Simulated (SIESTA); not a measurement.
Slab: SbS, a slab with vacuum.

```
Sb S
1.0
     3.86944    0.00000    0.00000
     0.05082    5.00763    0.00000
     0.37268    1.09611   10.29758
Sb S
2 2
Direct
  0.73093 0.19237 0.57869
  0.26907 0.80763 0.42131
  0.23851 0.57549 0.63834
  0.76149 0.42451 0.36166
```

| Property | Result |
| --- | --- |
| Program | SIESTA 5.4.2 |
| Task | single point |
| Functional | PBE |
| Potentials or basis | PseudoDojo 0.4 standard (PBE files) |
| Basis | DZP (energy shift 0.003 Ry; two zetas on semicore shells) |
| Grid cutoff | 500 Ry |
| Energy shift | 0.003 Ry |
| k mesh | 7 × 6 × 3 |
| Occupations | fermi-dirac, width 0.05 eV |
| Spin | no spin polarisation |

On this cell: largest force 0.531 eV/Å; band gap on the k mesh none (metal or under the smearing width).

The same run follows on a disturbed copy (atoms moved at random, drawn with an rms of 0.05 Å):

```
Sb S
1.0
     3.86944    0.00000    0.00000
     0.05082    5.00763    0.00000
     0.37268    1.09611   10.29758
Sb S
2 2
Direct
  0.73270 0.19940 0.57322
  0.27044 0.81327 0.42797
  0.23883 0.56076 0.63749
  0.75080 0.42986 0.35855
```

Q: What changes?

A: The energy (extrapolated to zero smearing) moves by +19.4 meV/atom; largest force 0.960 eV/Å; band gap on the k mesh none (metal or under the smearing width).

Forces in eV/Å, atoms in the order of the input:
```
Sb   0.138 -0.572  0.619
Sb  -0.157  0.345 -0.882
S   -0.141  0.182  0.786
S    0.161  0.045 -0.523
```

Stress tensor (GPa, compression positive):
```
 1.55 -0.43 -0.17
-0.43  1.66 -0.40
-0.17 -0.40  2.41
```

Caveats: the basis of atomic orbitals isn't converged, which shifts pressures, moduli and gaps.

Two timed runs behind this (PBE single point; inputs of 4 atoms) took 30 s of wall time each, on one thread of Intel Xeon 6975P-C (Granite Rapids). Launch command: `siesta SbS.fdf > SbS.out 2>&1`. The hosts were shared with other jobs.
